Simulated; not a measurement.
**BaTiO3, settings compared**

Run with:

```bash
dft run input.yaml --threads 1 --pin off --max-ram 2560MiB --backend cpu --events-out ev --progress --plain --runs-dir out
```

input.yaml:

```yaml
crystal:
  lattice:
    - [4.01487455, 0.0, 0.0]
    - [0.0, 4.01487455, 0.0]
    - [0.0, 0.0, 8.02974909]
  atoms:
    - { symbol: Ba, position: [0.5, 0.5, 0.25] }
    - { symbol: Ba, position: [0.5, 0.5, 0.75] }
    - { symbol: Ti, position: [0.0, 0.0, 0.0] }
    - { symbol: Ti, position: [0.0, 0.0, 0.5] }
    - { symbol: O, position: [0.5, 0.0, 0.0] }
    - { symbol: O, position: [0.5, 0.0, 0.5] }
    - { symbol: O, position: [0.0, 0.5, 0.0] }
    - { symbol: O, position: [0.0, 0.5, 0.5] }
    - { symbol: O, position: [0.0, 0.0, 0.25] }
    - { symbol: O, position: [0.0, 0.0, 0.75] }
  symmetry: { tolerance: 0.0003 }
kpoints:
  mp_grid: { grid: [5, 5, 3], shift: [0, 0, 0] }
magnetization:
  spin_polarized: false
scf:
  occupations: { method: tetrahedron }
hamiltonian:
  pseudopotentials: { kind: paw }
  xc: r2scan
basis:
  ecutwfc: 500
output:
  forces: true
  stress: true
  eigenvalues: true
```

Origin of the cell: a database entry, scaled a little.

Output of this run (shortened):

```
Warning: output.forces, output.stress, relax.cell or npt_langevin: where a Kohn–Sham band that disperses or a degenerate level is filled in part under the method tetrahedron, the forces or th […]
band count auto-derived: 51 (N_el = 80.0; filled up to band 40; 50 by the electrons, moments and atoms)
Pseudopotentials: kind: paw
Pseudopotential: Ba, paw, valence charge 10, recommended cutoff 500 eV (meta_gga), Ba.paw
Pseudopotential: Ti, paw, valence charge 12, recommended cutoff 500 eV (meta_gga), Ti.paw
Pseudopotential: O, paw, valence charge 6, recommended cutoff 500 eV (meta_gga), O.paw
Functional definition: r2SCAN
  exchange = r2scan_x(k0 = k0, k1 = k1, a1 = a1)
  correlation = r2scan_c
Crystal: 10 atoms, lattice volume = 129.433 Å³
Basis set: ecut = 500 eV, 3301 PW (Γ), exchange–correlation on 120×120×240 points (64 copies of the dense FFT grid, shifted against one another)
[… 13 lines left out …]
Initial density: superposition of atomic densities (neutral atoms: chi_scale 0, normalization atom), corrected by the library's trained network
Functional: x = r2scan, c = r2scan; τ floored in thin density (d = 2e-4 eV/Å³)
SCF iter   1: F=—  HF=-20367.386948 eV  Δρ=2.20e-2  dr2=7.94e-1  dr2_τ=4.72e-1  defer=5
SCF iter   2: F=—  HF=-20367.582970 eV  Δρ=1.16e-2  dr2=1.09e-1  dr2_τ=4.37e-2  defer=41
SCF iter   3: F=—  HF=-20367.568281 eV  Δρ=3.67e-3  dr2=1.19e-2  dr2_τ=8.67e-4  defer=41
SCF iter   4: F=—  HF=-20367.566656 eV  Δρ=1.55e-3  dr2=2.23e-3  dr2_τ=3.48e-4  defer=41
SCF iter   5: F=—  HF=-20367.566339 eV  Δρ=3.32e-4  dr2=1.10e-4  dr2_τ=8.94e-6  defer=41
SCF iter   6: F=—  HF=-20367.566346 eV  Δρ=8.25e-5  dr2=1.00e-5  dr2_τ=6.99e-7  defer=41
SCF iter   7: F=—  HF=-20367.566336 eV  Δρ=4.17e-5  dr2=1.94e-6  dr2_τ=2.29e-7  defer=41
SCF iter   8: F=—  HF=-20367.566336 eV  Δρ=8.72e-6  dr2=1.05e-7  dr2_τ=1.07e-8  defer=41
SCF iter   9: F=-20367.566335 eV  HF=-20367.566335 eV  Δρ=9.53e-7  dr2=6.46e-10  dr2_τ=1.25e-10
SCF 1 converged in 9 iterations: F = -20367.566335 eV  dr2 = 6.46e-10
SCF converged after 9 iterations
Stability not checked: this state was not tested for a lower state beside it, because cold or Methfessel-Paxton smearing, or corrected tetrahedra, fill the levels in a way that the test cannot read (fill_not_monotonic; […]
Free energy (F): -20367.566335 eV
Harris-Foulkes:  -20367.566335 eV  (|F-HF|=3.67e-10)
Internal energy: -20367.566335 eV  (E = F + TS)
E sigma→0 (E₀):  -20367.566335 eV
Fermi energy:    9.795484 eV
--- Per-component energies (eV) ---
  E_band       = -359.100274
  E_kinetic    = 1944.281678
  E_local      = -4205.170158  (includes V_loc(G=0)·N_el)
  E_nonlocal   = 398.372333
  E_hartree    = 1639.044571
  E_xc         = -950.011937
  E_vxc        = -1207.554563  (∫ρ·V_xc dr)
  E_paw        = -13569.178675  (= ΣΔE_a)
  E_vpaw       = -640.611140  (= ΣTr[D̂ρ^β])
  E_aug_tail   = 0.006279  (compensation charges beyond the density's cutoff)
  E_vtau       = 73.486589  (kinetic-family band-sum trace: ∫τ·v_τ [+ j·A + Jᵃ·Aᵃ] dr)
  E_ewald      = -5624.352699
  E_core_change = -0.557728  (= ΣΔE_core)
  E_smearing   = -0.000000  (= −TS)
  Σ components = -20367.566335   (vs F -20367.566335, Δ=0.00e0)
--- Forces (eV/Å), atoms counted from 1 ---
  atom   1  Ba     0.000000     0.000000     0.000000
[… 4 lines left out …]
  atom   6  O      0.000000    -0.000000    -0.000000
  atom   7  O      0.000000     0.000000    -0.000000
  atom   8  O      0.000000     0.000000    -0.000000
  atom   9  O     -0.000000     0.000000     0.000000
  atom  10  O      0.000000     0.000000     0.000000
  max |Σ_I F_I| component: 0.0 eV/Å
--- Stress (GPa, compression-positive) ---
       -2.717228       0.000000       0.000000
       -0.000000      -2.717228       0.000000
        0.000000       0.000000      -2.731751
  P = ⅓ Tr σ = -2.7221 GPa (-27.221 kbar)
```

The same input was run again with these changes:

1. `scf.mixing.algorithm` default → msr1; `scf.mixing.beta` default → 0.05
2. `basis.ecutrho_ratio` default → 6; `scf.eigensolver.kind` default → davidson; `basis.ecutwfc` 500 → "450 eV"
3. `hamiltonian.hubbard` default → { sites: [{ species: Ti, l: d, u_eff: 6.0 }], double_counting: amf }
4. `crystal.lattice` scaled; `scf.max_iter` default → 80

| run | end | SCF iterations | P (GPa) | max force component (eV/Å) | moment (μB) | ΔE(σ→0) (meV/atom) |
| --- | --- | --- | --- | --- | --- | --- |
| base | converged | 9 | -2.72 | 0.000 | – | 0 |
| 1 | converged | 10 | -2.72 | 0.000 | – | 0.00 |
| 2 | converged | 8 | -2.72 | 0.000 | – | 0.84 |
| 3 | converged | 10 | -2.88 | 0.000 | – | – |
| 4 | converged | 40 | -4.33 | 0.000 | – | – |

Energies are compared only where functional, datasets, charge and starting cell are the same.

Not properties of the system: run 4 (a lattice typed in bohr).

Caveats of the base run: forces and stress under tetrahedra may miss the slope of the energy.

Run 2: the cutoff lies below the datasets' advice.
Run 4: no moments, though an odd count or open d shells may carry them.

Time of the base run: 13 s on 1 thread of Arm Neoverse V2, on a shared host, peak memory 0.65 GiB, from the program's own first density.
